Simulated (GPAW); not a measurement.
Input of a GPAW 26.7.0 run:

The input run.py:

```python
from ase import Atoms
from ase.eos import EquationOfState
from ase.io import Trajectory
from ase.units import GPa
from gpaw import GPAW, PW

atoms = Atoms(['Mn', 'O'],
              cell=[[0.0, 2.2239077028, 2.2239077028],
                    [2.2239077028, 0.0, 2.2239077028],
                    [2.2239077028, 2.2239077028, 0.0]],
              scaled_positions=[[0.0, 0.0, 0.0],
                                [0.5, 0.5, 0.5]],
              pbc=True)
atoms.set_initial_magnetic_moments([4.0, 0.0])

traj = Trajectory('eos.traj', 'w')
volumes, energies = [], []
for x in [0.94, 0.96, 0.98, 1.0, 1.02, 1.04, 1.06]:
    a = atoms.copy()
    a.set_cell(atoms.cell * x**(1 / 3), scale_atoms=True)
    calc = GPAW(mode=PW(800),
                xc='MGGA_X_R2SCAN+MGGA_C_R2SCAN',
                kpts={'size': (8, 8, 8), 'gamma': True},
                occupations={'name': 'fermi-dirac', 'width': 0.05},
                nbands=21,
                convergence={'density': 1e-05, 'energy': 1e-05},
                maxiter=150,
                txt=f'eos-{x:.2f}.txt')
    a.calc = calc
    energies.append(a.get_potential_energy(force_consistent=True))
    volumes.append(a.get_volume())
    p = -a.get_stress()[:3].mean() / GPa
    calc.write(f'eos-{x:.2f}.gpw')
    traj.write(a)
    print(f'{x:.2f} {volumes[-1]:10.4f} A^3 {energies[-1]:14.6f} eV {p:9.3f} GPa', flush=True)

v0, e0, B = EquationOfState(volumes, energies, eos='birchmurnaghan').fit()
print(f'V0 = {v0:.4f} A^3, E0 = {e0:.6f} eV, B0 = {B / GPa:.2f} GPa')
```

Potentials or basis: GPAW PAW data sets (gpaw-data 1.2.1), pw.

Command:

```sh
$ OMP_NUM_THREADS=1 python run.py
```

Question: Predict the equilibrium volume.

Answer: 11.23 Å³/atom (rough: see the caveat).

Question: What does it give for the bulk modulus?

Answer: 161 GPa (rough).

Energy against volume, from the lowest point:
| volume (Å³/atom) | energy (meV/atom) |
| --- | --- |
| 10.339 | 39.60 |
| 10.559 | 21.82 |
| 10.779 | 9.53 |
| 10.999 | 2.38 |
| 11.219 | 0.00 |
| 11.439 | 1.96 |
| 11.659 | 7.91 |

Caveat: the PAW data sets were made with another functional, which shifts forces and pressure a little.

Timing: the r2SCAN equation of state behind this (2 atoms in its input) took 13 min (wall time) on one thread of Arm Neoverse V2. The host was shared with other jobs.
